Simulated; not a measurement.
# What is wrong with this input? (Bi$_{2}$Te$_{3}$)

Someone meant to compute Bi$_{2}$Te$_{3}$ with PBEsol, plane waves and PAW and wrote this input.

```yaml
crystal:
  lattice:
    - [2.2085012539, 1.2750787934, 9.94667]
    - [-2.2085012539, 1.2750787934, 9.94667]
    - [0.0, -2.5501575869, 9.94667]
  atoms:
    - { symbol: Bi, position: [0.812, 0.812, 0.812] }
    - { symbol: Bi, position: [0.402, 0.402, 0.402] }
    - { symbol: Te, position: [0.611, 0.611, 0.611] }
    - { symbol: Te, position: [0.2, 0.2, 0.2] }
    - { symbol: Te, position: [0.0, 0.0, 0.0] }
basis:
  ecutwfc: 130
kpoints:
  mp_grid: { grid: [12, 12, 12] }
hamiltonian:
  xc: pbesol
scf:
  occupations: { method: gaussian, width: 0.1 }
  max_iter: 89
output:
  forces: true
  stress: true
  eigenvalues: true
```

Command:

```bash
dft run input.yaml --threads 1 --pin off --max-ram 2560MiB --backend cpu --events-out ev --progress --plain --runs-dir out
```

From the log (HF is the Harris–Foulkes energy, dr2 the density residual in eV):

```text
Pseudopotential: Bi, paw, valence charge 15, recommended cutoff 420 eV (normal)
Pseudopotential: Te, paw, valence charge 16, recommended cutoff 420 eV (normal)
Crystal: 5 atoms, lattice volume = 168.060 Å³
Basis set: ecut = 130 eV, 547 PW (Γ), FFT grids on a1−a3, a2−a3, a3, exchange–correlation on 36×36×80 points (8 copies of the dense FFT grid, shifted against one another)
Bands: 47, of which v1, the nominal top of the filled ones, is band 39 counted from 1 (38 counted from 0)
Symmetry: 6 space group operations
Space group: R3m (ITA 160), of the structure as read, at distance tolerance 5.5e-5 Å
k-points: 189 of 1728 (time reversal used)
PAW frozen core: Bi, regenerated for the run's functional, and the local potential with it (the file was generated under x = pbe(κ = 0.804, μ = 0.2195), c = pbe(β = 0.0667))
PAW frozen core: Te, regenerated for the run's functional, and the local potential with it (the file was generated under x = pbe(κ = 0.804, μ = 0.2195), c = pbe(β = 0.0667))
Initial density: superposition of atomic densities, corrected by the library's trained network
SCF iter   1: HF=-44696.342298 eV  Δρ=3.99e-1  dr2=1.70e2
SCF iter   2: HF=-44609.085924 eV  Δρ=1.56e-1  dr2=4.80e1
SCF iter   3: HF=-44580.001731 eV  Δρ=3.48e-2  dr2=3.10e0
SCF iter   4: HF=-44579.523336 eV  Δρ=1.35e-2  dr2=5.74e-1
   ...
SCF iter  11: HF=-44579.324249 eV  Δρ=1.91e-5  dr2=2.03e-6
SCF iter  12: HF=-44579.324249 eV  Δρ=5.58e-6  dr2=1.41e-7
SCF iter  13: F=-44579.324249 eV  HF=-44579.324249 eV  Δρ=1.73e-6  dr2=3.72e-8
SCF 1 converged in 13 iterations: F = -44579.324249 eV  dr2 = 3.72e-8
SCF converged after 13 iterations
Free energy (F): -44579.324249 eV
E sigma→0 (E₀):  -44579.318814 eV
Entropy (-TS):   -0.010870 eV (-2.174 meV/atom)
Fermi energy:    8.740726 eV
--- Forces (eV/Å), atoms counted from 1 ---
  atom   1  Bi    -0.00000000    -0.00000000     2.95779793
  atom   2  Bi    -0.00000000    -0.00000000     3.10741139
  atom   3  Te    -0.00000000    -0.00000000     0.52933054
  atom   4  Te     0.00000000     0.00000000    -2.30091603
  atom   5  Te     0.00000000     0.00000000    -4.29341257
--- Stress (GPa, compression-positive) ---
        1.207836       0.000000       0.000000
        0.000000       1.207836       0.000000
        0.000000       0.000000     -12.351796
  P = ⅓ Tr σ = -3.3120 GPa (-33.120 kbar)
```

Task: Which fault does the input hold?
A. A cutoff far under the potentials' need
B. A Hubbard U on a shell that the atom lacks
C. Starting moments far too small
D. Lattice vectors converted from bohr twice
E. An atom left out of the cell, with fixed occupations

Result: A. The plane waves can't represent the pseudo-wavefunctions. The cure is the recommended cutoff.

The change to the input (which also takes the iteration limit of the reference run):

```diff
 basis:
-  ecutwfc: 130
+  ecutwfc: 420
 scf:
-  max_iter: 89
```

With the mended input the run converges and gives a pressure of -0.82 GPa, no gap. The faulty run's energy lay 122 eV per atom higher.

Time of the mended run: 2.1 min on 1 thread of Intel(R) Xeon(R) Platinum 8488C (Sapphire Rapids) (shared host), peak memory 1.2 GiB.

This form isn't the usual stable structure of the compound.